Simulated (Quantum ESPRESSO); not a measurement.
Crystal: SnAs.

```
CELL_PARAMETERS angstrom
0.00000 2.84050 2.84050
2.84050 0.00000 2.84050
2.84050 2.84050 0.00000
ATOMIC_POSITIONS crystal
Sn 0.00000 0.00000 0.00000
As 0.50000 0.50000 0.50000
```

```yaml
Program: Quantum ESPRESSO 7.5
Task: phonon dispersion
Functional: LDA
Potentials_or_basis: GBRV 1.5 LDA
Cutoff: 925 eV
Density_cutoff: 7401 eV
k_mesh: 8 × 8 × 8
Occupations: cold, width 0.2 eV
Spin: no spin polarisation
Form_of_the_LDA_correlation: PZ81
Mixing_beta: 0.5
Most_SCF_iterations: 120
SCF_threshold: 4e-10 Ry
q_mesh: 2 × 2 × 2
```

The cell and the atoms were relaxed first, to 22.79 Å³/atom (a = 4.010 Å, b = 4.010 Å, c = 4.010 Å, α = 60.00°, β = 60.00°, γ = 60.00°), and the response was taken there.

Is this structure dynamically stable at this level, and how far does the spectrum reach?

Yes, as far as this q mesh shows: no mode on the path is imaginary. The highest frequency is 153 cm⁻¹.

Phonon frequencies at the corners of the path (cm⁻¹, interpolated; i marks imaginary ones):
```csv
point,frequencies
Γ,0 0 0 91 91 91
X,43 43 61 121 121 153
W,76 76 90 116 146 146
K,68 78 89 125 132 152
L,107 107 128 128 140 151
U,68 78 89 125 132 152
```

Harmonic thermodynamics per atom at this volume (zero-point energy 20.1 meV, Debye temperature from the second moment 207 K):
```
 T (K)  free energy (meV)  entropy (k_B)  heat capacity Cv (k_B)
    50               19.3           0.70                    1.45
   100               13.2           2.08                    2.44
   200              -13.5           3.94                    2.85
298.15              -52.0           5.10                    2.93
   500             -155.0           6.62                    2.97
   800             -345.8           8.03                    2.99
```

Phonon states per cell in windows of 10 cm⁻¹ (negative: imaginary):
```csv
from (cm⁻¹),total,Sn,As
0,0.00,0.00,0.00
10,0.00,0.00,0.00
20,0.00,0.00,0.00
30,0.01,0.01,0.00
40,0.03,0.02,0.01
50,0.12,0.09,0.03
60,0.31,0.23,0.09
70,0.61,0.46,0.14
80,0.77,0.61,0.16
90,0.55,0.42,0.13
100,0.41,0.22,0.19
110,0.53,0.18,0.35
120,1.20,0.28,0.92
130,0.64,0.19,0.45
140,0.68,0.26,0.42
150,0.12,0.03,0.09
```

A q mesh this small can miss soft modes between its points.

Caveat: the q mesh is small, so phonon branches between its points and thermal values are rough.

Time and hardware: the Quantum ESPRESSO run behind this took 42 min of wall time on one thread of Intel Xeon Platinum 8259CL (Skylake/Cascade Lake). The host was shared, so the time is rough.
